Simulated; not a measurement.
# YZn: a single-point run

The task is a single-point run on YZn. The structure is shown as the input types it.

Method: DFT, PBE, PAW with the program's default frozen-core files, scalar-relativistic.

## (1) Starting point

Symmetry: Pm-3m, No. 221, cubic system. Conventional cell: a = 3.560 Å, b = 3.560 Å, c = 3.560 Å, α = 90.00°, β = 90.00°, γ = 90.00°. Y (site symmetry m-3m) is surrounded by 8 Zn at 3.08 Å. Around Zn (site symmetry m-3m) lie 8 Y at 3.08 Å.

Structure file:

```cif
data_structure
_symmetry_space_group_name_H-M 'Pm-3m'
_symmetry_Int_Tables_number 221
_cell_length_a 3.5600
_cell_length_b 3.5600
_cell_length_c 3.5600
_cell_angle_alpha 90.000
_cell_angle_beta 90.000
_cell_angle_gamma 90.000
_cell_volume 45.12
loop_
_atom_site_label
_atom_site_type_symbol
_atom_site_symmetry_multiplicity
_atom_site_Wyckoff_symbol
_atom_site_fract_x
_atom_site_fract_y
_atom_site_fract_z
_atom_site_occupancy
Y1 Y 1 a 0.00000 0.00000 0.00000 1
Zn1 Zn 1 b 0.50000 0.50000 0.50000 1
```

## (2) The calculation

input.yaml

```yaml
crystal:
  lattice:
    - [3.56, 0.0, 0.0]
    - [0.0, 3.56, 0.0]
    - [0.0, 0.0, 3.56]
  atoms:
    - { symbol: "Y", position: [0.0, 0.0, 0.0], spin: 23.0 }
    - { symbol: Zn, position: [0.5, 0.5, 0.5] }
magnetization:
  spin_polarized: true
  initial_magnetization: 23.0
  spin_locking: { lock_magnetization: hard }
kpoints:
  mp_grid: { grid: [9, 9, 9] }
scf:
  occupations: { method: fermi_dirac, width: 0.08 }
  max_iter: 50
  lower_state_search: "off"
hamiltonian:
  xc: pbe
  pseudopotentials: { kind: paw }
output:
  forces: true
  stress: true
  eigenvalues: true
```

Launch:

```console
$ dft run input.yaml --threads 1 --pin off --max-ram 3072MiB --backend cpu --events-out ev --progress --plain --runs-dir out
```

Q: Will this input give a usable result? If not, why, and what should change?

This run ends as converged, with warnings (nearly empty spin channel levels not settled, published levels not confirmed, stress scf threshold loose). It gives a pressure of 124 GPa, which is large; a structure far from rest gives such values too, whatever the setting.

Look at the input: magnetization.initial_magnetization is 23.0. The requested spin is far from what the system supports.

Fix: set the spin of the intended state.

Run times: of two timed runs behind this (inputs of 2 atoms), the shorter took 1.3 s of wall time and the longer 5.7 s, on one thread of Arm Neoverse V2. The hosts were shared, so the times are rough. The program was a development build.
